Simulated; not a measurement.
# GeSe2: tests of the settings

This session on GeSe2 sets out to see how the mixing step moves the results.

Computed with an electronic-structure code (DFT PBE, scalar-relativistic, plane waves, PAW, unless a step's input says otherwise).

1 further run of the same task is left out (set aside as unsound or not needed).

### Step 1. The starting structure

The structure is tetragonal, space group I-42d (No. 122). The conventional cell has a = 5.937 Å, b = 5.937 Å, c = 9.571 Å, α = 90.00°, β = 90.00°, γ = 90.00°. Ge (site symmetry -4) is surrounded by 4 Se at 2.37 Å. Se (site symmetry 2) has 2 Ge at 2.37 Å as nearest neighbours.

Structure file:

```cif
data_structure
_symmetry_space_group_name_H-M 'I-42d'
_symmetry_Int_Tables_number 122
_cell_length_a 5.9366
_cell_length_b 5.9366
_cell_length_c 9.5713
_cell_angle_alpha 90.000
_cell_angle_beta 90.000
_cell_angle_gamma 90.000
_cell_volume 337.33
loop_
_atom_site_label
_atom_site_type_symbol
_atom_site_symmetry_multiplicity
_atom_site_Wyckoff_symbol
_atom_site_fract_x
_atom_site_fract_y
_atom_site_fract_z
_atom_site_occupancy
Ge1 Ge 4 a 0.00000 0.50000 0.25000 1
Se1 Se 8 d 0.25000 0.26204 0.37500 1
```

The structure comes from the Materials Project (structure only); it is used as listed.

### Step 2. The base input

The input, input.yaml:

```yaml
crystal:
  lattice:
    - [-2.9683150457, 2.9683150457, 4.7856540259]
    - [2.9683150457, -2.9683150457, 4.7856540259]
    - [2.9683150457, 2.9683150457, -4.7856540259]
  atoms:
    - { symbol: Ge, position: [0.75, 0.25, 0.5] }
    - { symbol: Ge, position: [0.0, 0.0, 0.0] }
    - { symbol: Se, position: [0.63704322, 0.625, 0.51204322] }
    - { symbol: Se, position: [0.375, 0.88704322, 0.01204322] }
    - { symbol: Se, position: [0.875, 0.36295678, 0.98795678] }
    - { symbol: Se, position: [0.11295678, 0.125, 0.48795678] }
basis:
  ecutwfc: 420
kpoints:
  mp_grid: { grid: [6, 6, 6] }
hamiltonian:
  xc: pbe
scf:
  occupations: { method: gaussian, width: 0.02 }
output:
  forces: true
  stress: true
  eigenvalues: true
  populations: true
  write_density: true
  write_potential: true
  elf: true
  volumetric_format: npy
```

Its results, from an earlier run: -5077.9646 eV/atom at zero smearing, pressure 2.07 GPa, largest force 0.293 eV/Å, gap on the mesh 1.66 eV, in 7 SCF cycles and 29 s.

### Step 3. Mixing step: 0.02

input.yaml, as its differences from that of step 2:

```diff
@@ -20,2 +20,6 @@
   occupations: { method: gaussian, width: 0.02 }
+  mixing: { beta: 0.02 }
+  max_iter: 120
+  lower_state_search: "off"
+  initial_density: { chi_scale: 0, normalization: atom }
 output:
@@ -24,6 +28 @@
   eigenvalues: true
-  populations: true
-  write_density: true
-  write_potential: true
-  elf: true
-  volumetric_format: npy
```

Command:

```console
dft run input.yaml --threads 1 --pin off --max-ram 2560MiB --backend cpu --events-out ev --progress --plain --runs-dir out
```

The log of the run (excerpt; [...] marks lines left out):

```text
Warning: RAYON_NUM_THREADS=1 ignored (pool sized by the plan → 1); use --threads N
[...]
Pseudopotentials: kind: paw
Pseudopotential: Ge, paw, valence charge 14, recommended cutoff 420 eV (normal), Ge.paw
Pseudopotential: Se, paw, valence charge 16, recommended cutoff 420 eV (normal), Se.paw
Functional definition: PBE
[...]
Crystal: 6 atoms, lattice volume = 168.664 Å³
Basis set: ecut = 420 eV, 3283 PW (Γ), exchange–correlation on 90×90×90 points (8 copies of the dense FFT grid, shifted against one another)
Bands: 56, of which v1, the nominal top of the filled ones, is band 46 counted from 1 (45 counted from 0)
Symmetry: 8 space group operations
Space group: I-42d (ITA 122), of the structure as read, at distance tolerance 5.5e-5 Å
k-points: 30 of 216 (time reversal used)
[...]
SCF iter   1: F=—  HF=-30468.165850 eV  |F-HF|=—  |Δ(HF+E_count)|=         —  Δρ=3.13e-2  dr2=1.75e0  ethr=3.10e-3  ⟨swp⟩=6.3  Hψ=6196  notcnv=0
[...]
SCF iter  10: F=-30467.787787 eV  HF=-30467.787787 eV  |F-HF|=1.99e-8  |Δ(HF+E_count)|=   2.71e-7  Δρ=1.92e-6  dr2=8.69e-9  ethr=1.09e-10  ⟨swp⟩=4.2  Hψ=5469  notcnv=0
[...]
SCF converged after 10 iterations
Free energy (F): -30467.787787 eV
[...]
E sigma→0 (E₀):  -30467.787787 eV
Fermi energy:    6.363650 eV
[...]
--- Forces (eV/Å), atoms counted from 1 ---
  atom   1  Ge     0.00000000     0.00000000    -0.00000000
  atom   2  Ge    -0.00000000     0.00000000    -0.00000000
  atom   3  Se     0.00000000    -0.29335560    -0.00000000
  atom   4  Se    -0.29335560     0.00000000     0.00000000
  atom   5  Se     0.29335560    -0.00000000    -0.00000000
  atom   6  Se     0.00000000     0.29335560     0.00000000
[...]
--- Stress (GPa, compression-positive) ---
        2.240543      -0.000000      -0.000000
       -0.000000       2.240543       0.000000
       -0.000000       0.000000       1.714067
  P = ⅓ Tr σ = 2.0651 GPa (20.651 kbar)
--- Band table (eV; the first three rows and the last of 30) ---
[...]
```

It took 24 s on 1 thread of Arm Neoverse V2, shared host; peak memory 0.48 GiB.

This run gives -5077.9646 eV/atom at zero smearing, pressure 2.07 GPa, largest force 0.293 eV/Å and a gap of 1.66 eV on the mesh.

### Step 4. Mixing step: 0.1

input.yaml, as its differences from that of step 3:

```diff
@@ -20,3 +20,3 @@
   occupations: { method: gaussian, width: 0.02 }
-  mixing: { beta: 0.02 }
+  mixing: { beta: 0.1 }
   max_iter: 120
```

Command:

```console
dft run input.yaml --threads 1 --pin off --max-ram 2560MiB --backend cpu --events-out ev --progress --plain --runs-dir out
```

The log of the run (excerpt; [...] marks lines left out):

```text
Warning: RAYON_NUM_THREADS=1 ignored (pool sized by the plan → 1); use --threads N
[...]
[... 4 set-up lines as earlier in the session ...]
[...]
Crystal: 6 atoms, lattice volume = 168.664 Å³
Basis set: ecut = 420 eV, 3283 PW (Γ), exchange–correlation on 90×90×90 points (8 copies of the dense FFT grid, shifted against one another)
Bands: 56, of which v1, the nominal top of the filled ones, is band 46 counted from 1 (45 counted from 0)
[... 2 set-up lines as earlier in the session ...]
k-points: 30 of 216 (time reversal used)
[...]
SCF iter   1: F=—  HF=-30468.165850 eV  |F-HF|=—  |Δ(HF+E_count)|=         —  Δρ=3.13e-2  dr2=1.75e0  ethr=3.10e-3  ⟨swp⟩=6.3  Hψ=6196  notcnv=0
[...]
SCF iter   9: F=-30467.787787 eV  HF=-30467.787787 eV  |F-HF|=7.65e-8  |Δ(HF+E_count)|=   8.43e-7  Δρ=4.38e-6  dr2=3.38e-8  ethr=1.09e-10  ⟨swp⟩=8.4  Hψ=6898  notcnv=0
[...]
SCF converged after 9 iterations
Free energy (F): -30467.787787 eV
[...]
E sigma→0 (E₀):  -30467.787787 eV
Fermi energy:    6.363631 eV
[...]
--- Forces (eV/Å), atoms counted from 1 ---
  atom   1  Ge    -0.00000000     0.00000000    -0.00000000
  atom   2  Ge    -0.00000000     0.00000000    -0.00000000
  atom   3  Se     0.00000000    -0.29335133    -0.00000000
  atom   4  Se    -0.29335133     0.00000000     0.00000000
  atom   5  Se     0.29335133    -0.00000000    -0.00000000
  atom   6  Se     0.00000000     0.29335133     0.00000000
[...]
--- Stress (GPa, compression-positive) ---
        2.240536      -0.000000      -0.000000
       -0.000000       2.240536       0.000000
       -0.000000       0.000000       1.713989
  P = ⅓ Tr σ = 2.0650 GPa (20.650 kbar)
--- Band table (eV; the first three rows and the last of 30) ---
[...]
```

It took 20 s on 1 thread of Arm Neoverse V2, shared host; peak memory 0.48 GiB.

Result: -5077.9646 eV/atom at zero smearing, pressure 2.07 GPa, largest force 0.293 eV/Å and a gap of 1.66 eV on the mesh.

### Step 5. Mixing step: 0.4

input.yaml, as its differences from that of step 4:

```diff
@@ -20,3 +20,3 @@
   occupations: { method: gaussian, width: 0.02 }
-  mixing: { beta: 0.1 }
+  mixing: { beta: 0.4 }
   max_iter: 120
```

Command:

```console
dft run input.yaml --threads 1 --pin off --max-ram 2560MiB --backend cpu --events-out ev --progress --plain --runs-dir out
```

The log of the run (excerpt; [...] marks lines left out):

```text
Warning: RAYON_NUM_THREADS=1 ignored (pool sized by the plan → 1); use --threads N
[...]
[... 4 set-up lines as earlier in the session ...]
[...]
Crystal: 6 atoms, lattice volume = 168.664 Å³
Basis set: ecut = 420 eV, 3283 PW (Γ), exchange–correlation on 90×90×90 points (8 copies of the dense FFT grid, shifted against one another)
Bands: 56, of which v1, the nominal top of the filled ones, is band 46 counted from 1 (45 counted from 0)
[... 2 set-up lines as earlier in the session ...]
k-points: 30 of 216 (time reversal used)
[...]
SCF iter   1: F=—  HF=-30468.165850 eV  |F-HF|=—  |Δ(HF+E_count)|=         —  Δρ=3.13e-2  dr2=1.75e0  ethr=3.10e-3  ⟨swp⟩=6.3  Hψ=6196  notcnv=0
[...]
SCF iter   9: F=-30467.787787 eV  HF=-30467.787787 eV  |F-HF|=1.45e-8  |Δ(HF+E_count)|=   4.13e-7  Δρ=1.74e-6  dr2=6.45e-9  ethr=1.09e-10  ⟨swp⟩=8.0  Hψ=6108  notcnv=0
[...]
SCF converged after 9 iterations
Free energy (F): -30467.787787 eV
[...]
E sigma→0 (E₀):  -30467.787787 eV
Fermi energy:    6.363648 eV
[...]
--- Forces (eV/Å), atoms counted from 1 ---
  atom   1  Ge     0.00000000     0.00000000    -0.00000000
  atom   2  Ge    -0.00000000     0.00000000    -0.00000000
  atom   3  Se     0.00000000    -0.29334968    -0.00000000
  atom   4  Se    -0.29334968    -0.00000000     0.00000000
  atom   5  Se     0.29334968     0.00000000    -0.00000000
  atom   6  Se     0.00000000     0.29334968     0.00000000
[...]
--- Stress (GPa, compression-positive) ---
        2.240510      -0.000000      -0.000000
       -0.000000       2.240510       0.000000
       -0.000000       0.000000       1.714042
  P = ⅓ Tr σ = 2.0650 GPa (20.650 kbar)
--- Band table (eV; the first three rows and the last of 30) ---
[...]
```

It took 20 s on 1 thread of Arm Neoverse V2, shared host; peak memory 0.48 GiB.

This run gives -5077.9646 eV/atom at zero smearing, pressure 2.07 GPa, largest force 0.293 eV/Å and a gap of 1.66 eV on the mesh.

### Step 6. Mixing step: 0.8

input.yaml, as its differences from that of step 5:

```diff
@@ -20,3 +20,3 @@
   occupations: { method: gaussian, width: 0.02 }
-  mixing: { beta: 0.4 }
+  mixing: { beta: 0.8 }
   max_iter: 120
```

Command:

```console
dft run input.yaml --threads 1 --pin off --max-ram 2560MiB --backend cpu --events-out ev --progress --plain --runs-dir out
```

The log of the run (excerpt; [...] marks lines left out):

```text
Warning: RAYON_NUM_THREADS=1 ignored (pool sized by the plan → 1); use --threads N
[...]
[... 4 set-up lines as earlier in the session ...]
[...]
Crystal: 6 atoms, lattice volume = 168.664 Å³
Basis set: ecut = 420 eV, 3283 PW (Γ), exchange–correlation on 90×90×90 points (8 copies of the dense FFT grid, shifted against one another)
Bands: 56, of which v1, the nominal top of the filled ones, is band 46 counted from 1 (45 counted from 0)
[... 2 set-up lines as earlier in the session ...]
k-points: 30 of 216 (time reversal used)
[...]
SCF iter   1: F=—  HF=-30468.165850 eV  |F-HF|=—  |Δ(HF+E_count)|=         —  Δρ=3.13e-2  dr2=1.75e0  ethr=3.10e-3  ⟨swp⟩=6.3  Hψ=6196  notcnv=0
[...]
SCF iter   9: F=-30467.787787 eV  HF=-30467.787787 eV  |F-HF|=1.06e-8  |Δ(HF+E_count)|=   3.66e-7  Δρ=1.50e-6  dr2=4.85e-9  ethr=1.09e-10  ⟨swp⟩=8.2  Hψ=6036  notcnv=0
[...]
SCF converged after 9 iterations
Free energy (F): -30467.787787 eV
[...]
E sigma→0 (E₀):  -30467.787787 eV
Fermi energy:    6.363652 eV
[...]
--- Forces (eV/Å), atoms counted from 1 ---
  atom   1  Ge     0.00000000     0.00000000    -0.00000000
  atom   2  Ge    -0.00000000     0.00000000    -0.00000000
  atom   3  Se     0.00000000    -0.29335311    -0.00000000
  atom   4  Se    -0.29335311    -0.00000000     0.00000000
  atom   5  Se     0.29335311     0.00000000    -0.00000000
  atom   6  Se     0.00000000     0.29335311     0.00000000
[...]
--- Stress (GPa, compression-positive) ---
        2.240525      -0.000000      -0.000000
       -0.000000       2.240525       0.000000
       -0.000000       0.000000       1.714065
  P = ⅓ Tr σ = 2.0650 GPa (20.650 kbar)
--- Band table (eV; the first three rows and the last of 30) ---
[...]
```

It took 21 s on 1 thread of Arm Neoverse V2, shared host; peak memory 0.48 GiB.

Result: -5077.9646 eV/atom at zero smearing, pressure 2.07 GPa, largest force 0.293 eV/Å and a gap of 1.66 eV on the mesh.

### Step 7. Mixing step set to 1

input.yaml, as its differences from that of step 6:

```diff
@@ -20,3 +20,3 @@
   occupations: { method: gaussian, width: 0.02 }
-  mixing: { beta: 0.8 }
+  mixing: { beta: 1.0 }
   max_iter: 120
```

Command:

```console
dft run input.yaml --threads 1 --pin off --max-ram 2560MiB --backend cpu --events-out ev --progress --plain --runs-dir out
```

The log of the run:

```text
Warning: RAYON_NUM_THREADS=1 ignored (pool sized by the plan → 1); use --threads N
Engine: dft, aarch64-unknown-linux-gnu
[... 4 set-up lines as earlier in the session ...]
  parameter kappa = 0.804
  parameter beta = 0.06672455060314922
  exchange = pbe_x(kappa = kappa, mu = beta*pi^2/3)
  correlation = pbe_c(beta = beta)
Crystal: 6 atoms, lattice volume = 168.664 Å³
Basis set: ecut = 420 eV, 3283 PW (Γ), exchange–correlation on 90×90×90 points (8 copies of the dense FFT grid, shifted against one another)
Bands: 56, of which v1, the nominal top of the filled ones, is band 46 counted from 1 (45 counted from 0)
[... 2 set-up lines as earlier in the session ...]
k-points: 30 of 216 (time reversal used)
Non-local potential: Ge, projectors of the file, l = 0: 2, l = 1: 2, l = 2: 3, l = 3: 1
Non-local potential: Se, projectors of the file, l = 0: 2, l = 1: 2, l = 2: 3, l = 3: 1
PAW form: soft (Blöchl's): semilocal exchange-correlation on the pseudo side does not see the compensation charge
PAW one-centre angular grid: Ge, 590 points (default); XC on 64 Gauss nodes
PAW one-centre angular grid: Se, 590 points (default); XC on 64 Gauss nodes
Initial density: superposition of atomic densities (neutral atoms: chi_scale 0, normalization atom)
Initial wavefunctions: pseudopotential atomic-orbital guess
Functional: x = pbe(κ = 0.804, μ = 0.2195149727645171), c = pbe(β = 0.06672455060314922)
SCF iter   1: F=—  HF=-30468.165850 eV  |F-HF|=—  |Δ(HF+E_count)|=         —  Δρ=3.13e-2  dr2=1.75e0  ethr=3.10e-3  ⟨swp⟩=6.3  Hψ=6196  notcnv=0
preconditioner: auto → Resta (q_TF=auto, 2.466 Å⁻¹)  ε∞=3.4  [insulator: Δε(μ)=1.955 eV  Ē_g=10.433 eV  σ=0.020 eV  W_gap=1.00  n_scr=50 (ndim 8)  ℏωp=16.2 eV  f_vac=0.103  D(μ)=0.00/eV (n_scr^D=0)  ε∞_Penn≈3.4]
SCF iter   2: F=—  HF=-30467.905645 eV  |F-HF|=—  |Δ(HF+E_count)|=   2.60e-1  Δρ=1.07e-2  dr2=3.17e-1  ethr=1.90e-3  ⟨swp⟩=4.0  Hψ=3480  notcnv=0  defer=92
SCF iter   3: F=—  HF=-30467.816234 eV  |F-HF|=—  |Δ(HF+E_count)|=   8.94e-2  Δρ=4.06e-3  dr2=4.49e-2  ethr=3.45e-4  ⟨swp⟩=3.0  Hψ=3384  notcnv=0  defer=32
automatic band count: iteration 3 solves 54 bands in place of 56: the levels show a gap, and the empty bands left out lie too high to hold charge; the band table lists the bands solved (type scf.n_extra_bands for more)
SCF iter   4: F=—  HF=-30467.787810 eV  |F-HF|=—  |Δ(HF+E_count)|=   2.84e-2  Δρ=1.66e-3  dr2=7.56e-3  ethr=4.88e-5  ⟨swp⟩=2.8  Hψ=3487  notcnv=0  defer=56
SCF iter   5: F=—  HF=-30467.787375 eV  |F-HF|=—  |Δ(HF+E_count)|=   4.35e-4  Δρ=4.62e-4  dr2=6.17e-4  ethr=8.22e-6  ⟨swp⟩=3.0  Hψ=3128  notcnv=0  defer=26
automatic band count: iteration 5 solves 53 bands in place of 54: the levels show a gap, and the empty bands left out lie too high to hold charge; the band table lists the bands solved (type scf.n_extra_bands for more)
SCF iter   6: F=—  HF=-30467.787676 eV  |F-HF|=—  |Δ(HF+E_count)|=   3.01e-4  Δρ=1.54e-4  dr2=5.74e-5  ethr=6.71e-7  ⟨swp⟩=3.0  Hψ=2944  notcnv=0  defer=26
SCF iter   7: F=—  HF=-30467.787779 eV  |F-HF|=—  |Δ(HF+E_count)|=   1.02e-4  Δρ=3.95e-5  dr2=2.83e-6  ethr=6.24e-8  ⟨swp⟩=2.0  Hψ=2946  notcnv=0  defer=26
SCF iter   8: F=—  HF=-30467.787787 eV  |F-HF|=—  |Δ(HF+E_count)|=   7.89e-6  Δρ=8.49e-6  dr2=1.32e-7  ethr=3.08e-9  ⟨swp⟩=2.0  Hψ=2044  notcnv=0  defer=26
SCF iter   9: F=-30467.787787 eV  HF=-30467.787787 eV  |F-HF|=1.22e-8  |Δ(HF+E_count)|=   3.94e-7  Δρ=1.53e-6  dr2=5.17e-9  ethr=1.09e-10  ⟨swp⟩=8.3  Hψ=5836  notcnv=0
SCF 1 converged in 9 iterations: F = -30467.787787 eV  dr2 = 5.17e-9
SCF converged after 9 iterations
Free energy (F): -30467.787787 eV
Harris-Foulkes:  -30467.787787 eV  (|F-HF|=1.22e-8)
Internal energy: -30467.787787 eV  (E = F + TS)
E sigma→0 (E₀):  -30467.787787 eV
Fermi energy:    6.363650 eV
--- Per-component energies (eV) ---
  E_band       = -2037.497507
  E_kinetic    = 694.126085
  E_local      = -16421.508442  (includes V_loc(G=0)·N_el)
  E_nonlocal   = -1542.822016
  E_hartree    = 7752.821568
  E_xc         = -566.186436
  E_vxc        = -519.383960  (∫ρ·V_xc dr)
  E_paw        = -11687.080675  (= ΣΔE_a)
  E_vpaw       = 246.449055  (= ΣTr[D̂ρ^β])
  E_aug_tail   = -0.001719  (compensation charges beyond the density's cutoff)
  E_ewald      = -8697.136150
  E_smearing   = -0.000000  (= −TS)
  E_closure    = 0.000000  (closes the sum)
  Σ components = -30467.787787   (vs F -30467.787787, Δ=0.00e0)
--- Forces (eV/Å), atoms counted from 1 ---
  atom   1  Ge     0.00000000     0.00000000    -0.00000000
  atom   2  Ge    -0.00000000     0.00000000    -0.00000000
  atom   3  Se     0.00000000    -0.29335322    -0.00000000
  atom   4  Se    -0.29335322     0.00000000     0.00000000
  atom   5  Se     0.29335322    -0.00000000    -0.00000000
  atom   6  Se    -0.00000000     0.29335322     0.00000000
  max |Σ_I F_I| component: 1.11e-16 eV/Å
--- Stress (GPa, compression-positive) ---
        2.240524      -0.000000      -0.000000
        0.000000       2.240524       0.000000
       -0.000000       0.000000       1.714061
  P = ⅓ Tr σ = 2.0650 GPa (20.650 kbar)
--- Band table (eV; the first three rows and the last of 30) ---
  k-point 0: bands = ["-41.5512", "-41.5512", "-41.5511", "-41.5511", "-41.5508", "-41.5507", "-41.5506", "-41.5506", "-41.4035", "-41.4032", "-41.4032", "-41.4032", "-41.3470", "-41.3469", "-41.3469", "-41.3469", "-41.3172", "-41.3172", "-41.3172", "-41.3172", "-19.1772", "-19.1666", "-19.1666", "-19.1648", "-19.1531", "-19.1531", "-19.1330", "-19.1329", "-19.1288", "-19.1279", "-8.5847", "-6.6634", "-6.6634", "-6.2823", "-3.4821", "-0.3294", "1.0638", "1.0638", "1.8970", "2.2661", "3.7207", "3.7207", "3.7354", "5.1693", "5.1693", "5.5320", "7.3412", "8.0154", "8.1927", "10.0023", "10.0023", "10.5169", "12.2790"]
  k-point 1: bands = ["-41.5512", "-41.5512", "-41.5511", "-41.5510", "-41.5508", "-41.5508", "-41.5506", "-41.5506", "-41.4034", "-41.4032", "-41.4032", "-41.4032", "-41.3470", "-41.3469", "-41.3469", "-41.3469", "-41.3172", "-41.3172", "-41.3171", "-41.3171", "-19.1768", "-19.1684", "-19.1657", "-19.1631", "-19.1539", "-19.1539", "-19.1327", "-19.1323", "-19.1291", "-19.1281", "-8.4664", "-6.8348", "-6.6991", "-6.3446", "-3.2714", "-0.6638", "1.1598", "1.3837", "2.1024", "2.1773", "3.7444", "3.7761", "3.9567", "4.6438", "5.0850", "5.2364", "7.8081", "8.0924", "8.7107", "9.8175", "10.1014", "10.6065", "11.6776"]
  k-point 2: bands = ["-41.5512", "-41.5512", "-41.5511", "-41.5509", "-41.5509", "-41.5508", "-41.5507", "-41.5506", "-41.4034", "-41.4033", "-41.4033", "-41.4032", "-41.3469", "-41.3469", "-41.3469", "-41.3469", "-41.3173", "-41.3173", "-41.3171", "-41.3171", "-19.1755", "-19.1709", "-19.1631", "-19.1609", "-19.1562", "-19.1558", "-19.1319", "-19.1310", "-19.1298", "-19.1286", "-8.1392", "-7.2210", "-6.7445", "-6.5208", "-2.7531", "-1.3370", "1.5236", "1.8328", "1.9800", "2.5323", "3.3085", "3.8492", "4.4243", "4.6560", "4.9418", "5.0745", "7.7770", "7.8959", "9.1777", "9.8469", "10.0482", "10.4595", "10.8048"]
  k-point 29: bands = ["-41.5513", "-41.5513", "-41.5510", "-41.5510", "-41.5508", "-41.5508", "-41.5507", "-41.5507", "-41.4033", "-41.4033", "-41.4032", "-41.4032", "-41.3470", "-41.3470", "-41.3469", "-41.3469", "-41.3172", "-41.3172", "-41.3172", "-41.3172", "-19.1709", "-19.1709", "-19.1681", "-19.1681", "-19.1514", "-19.1514", "-19.1322", "-19.1322", "-19.1293", "-19.1293", "-7.6949", "-7.6949", "-6.7235", "-6.7235", "-1.9518", "-1.9518", "1.8243", "1.8243", "3.2779", "3.2779", "3.4257", "3.4257", "3.6260", "3.6260", "5.0865", "5.0865", "7.1955", "7.1955", "8.5189", "8.5189", "10.1677", "10.1677", "12.2321"]
```

Run time: 22 s. Hardware: 1 thread of Arm Neoverse V2, shared host; peak memory 0.48 GiB.

Read-out: -5077.9646 eV/atom at zero smearing, pressure 2.07 GPa, largest force 0.293 eV/Å and a gap of 1.66 eV on the mesh.

### Step 8. What the mixing step changes

All start from plain superposed atomic densities.

| mixing step | converged | SCF cycles | energy above the lowest (meV/atom) | CPU time |
| --- | --- | --- | --- | --- |
| 0.02 | yes | 10 | 0.00 | 24 s |
| 0.1 | yes | 9 | 0.00 | 20 s |
| 0.4 | yes | 9 | 0.00 | 20 s |
| 0.8 | yes | 9 | 0.00 | 21 s |
| 1 | yes | 9 | 0.00 | 22 s |

The times were taken beside other jobs on the same host; read them as orders of magnitude.

Residual dr2 (eV) at cycles 1, 3, 5 and 9:

| mixing step | 1 | 3 | 5 | 9 |
| --- | --- | --- | --- | --- |
| 0.02 | 1.8e+00 | 1.0e-01 | 3.8e-03 | 1.1e-07 |
| 0.1 | 1.8e+00 | 5.2e-02 | 1.1e-03 | 3.4e-08 |
| 0.4 | 1.8e+00 | 3.7e-02 | 3.6e-04 | 6.4e-09 |
| 0.8 | 1.8e+00 | 3.9e-02 | 3.4e-04 | 4.8e-09 |
| 1 | 1.8e+00 | 4.5e-02 | 6.2e-04 | 5.2e-09 |

### Step 9. Results

| quantity | value |
| --- | --- |
| fewest cycles, mixing step | 9 with 0.1, 0.4, 0.8 and 1 |

In words: Cycles by mixing step: 9 for 0.1, 0.4, 0.8 and 1, up to 10 for 0.02. A difference of one cycle can be an accident of the threshold. The converged energies agree, as they must where the state is the same. The default mixer learns its step from the history of residuals, so the typed step mostly sets the first cycles.
